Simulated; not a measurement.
# LiPb: properties at the relaxed cell

One table from this session's results is given with a row withheld; the runs are named, their logs left out.

Method: DFT PBEsol, scalar-relativistic, plane waves, PAW.

1 further run of the same task is left out (set aside as unsound or not needed).

**The system as given**

The structure is cubic, space group Pm-3m (No. 221). Conventional cell: a = 3.515 Å, b = 3.515 Å, c = 3.515 Å, α = 90.00°, β = 90.00°, γ = 90.00°. Li (site symmetry m-3m) has 8 Pb at 3.04 Å in its first shell of neighbours. Pb (site symmetry m-3m) has 8 Li at 3.04 Å in its first shell of neighbours.

Structure file:

```cif
data_structure
_symmetry_space_group_name_H-M 'P 1'
_symmetry_Int_Tables_number 1
_cell_length_a 3.5151
_cell_length_b 3.5151
_cell_length_c 3.5151
_cell_angle_alpha 90.000
_cell_angle_beta 90.000
_cell_angle_gamma 90.000
_cell_volume 43.43
loop_
_atom_site_label
_atom_site_type_symbol
_atom_site_fract_x
_atom_site_fract_y
_atom_site_fract_z
_atom_site_occupancy
Li1 Li 0.50000 0.50000 0.50000 1
Pb1 Pb 0.00000 0.00000 0.00000 1
```

This cell was relaxed beforehand with the same method: volume 21.72 Å³/atom, gap on the mesh none (metal).

Set-up of the first run:

Contents of input.yaml:

```yaml
crystal:
  lattice:
    - [3.5150948846, 0.0, 0.0]
    - [0.0, 3.5150948846, 0.0]
    - [0.0, 0.0, 3.5150948846]
  atoms:
    - { symbol: Li, position: [0.5, 0.5, 0.5] }
    - { symbol: Pb, position: [0.0, 0.0, 0.0] }
basis:
  ecutwfc: 420
kpoints:
  mp_grid: { grid: [12, 12, 12] }
  band_path:
    path:
      - [[0.0, 0.0, 0.0], [0.0, 0.5, 0.0], [0.5, 0.5, 0.0], [0.0, 0.0, 0.0], [0.5, 0.5, 0.5], [0.0, 0.5, 0.0]]
      - [[0.5, 0.5, 0.5], [0.5, 0.5, 0.0]]
    npoints: 14
hamiltonian:
  xc: pbesol
scf:
  occupations: { method: gaussian, width: 0.1 }
  n_extra_bands: 6
output:
  forces: true
  stress: true
  eigenvalues: true
  populations: true
  dos: { projected: true, de: 0.02, nscf_kmesh: { grid: [18, 18, 18] } }
  bader: true
  write_density: true
  write_potential: true
  elf: true
  volumetric_format: npy
```

Command:

```
$ dft run input.yaml --threads 1 --pin off --max-ram 2560MiB --backend cpu --events-out ev --progress --plain --runs-dir out
```

Steps of the session up to this table: Bands, states and charges; Back to the database's cell; Point at V/V0 = 0.97; Point at V/V0 = 1.03; Point at V/V0 = 0.94; The cell scaled to 1.06 of its volume; Volume × 0.91; The cell scaled to 1.10 of its volume; The cell scaled to 0.88 of its volume.

One table of the session follows, with a row left open; its other results are not shown here.

It belongs to the step «Equation of state». 

| volume (Å³/atom) | energy above the lowest point (meV/atom) | pressure (GPa) |
| --- | --- | --- |
| 19.110 | 44.5 | 6.11 |
| 19.762 | 23.6 | 4.21 |
| 20.413 | 9.8 | 2.58 |
| 21.065 | ? | ? |
| 21.716 | 0.0 | 0.00 |
| 22.368 | 2.2 | -1.01 |
| 23.019 | 8.1 | -1.86 |
| 23.888 | 20.9 | -2.81 |

**Question.** Estimate the row for volume (Å³/atom) = 21.065.

Worked estimate for «energy above the lowest point (meV/atom)». A straight line through the neighbours (20.413, 9.8) and (21.716, 0.0) gives 9.8 + (0.0 − 9.8) × (21.065 − 20.413) / (21.716 − 20.413) = 4.9; a parabola fitted to 4 rows on both sides gives 2.2.

The run gave: energy above the lowest point (meV/atom): 2.3; pressure (GPa): 1.18. In «energy above the lowest point (meV/atom)» the line misses by +2.6 and the parabola by -0.1.

Run times: 9 of the runs behind this (PBEsol single point; inputs of 2 atoms) took 2.6 to 19 s of wall time each (median 2.8 s), on one thread of Arm Neoverse V1. The hosts were shared with other jobs. The program was a development build.
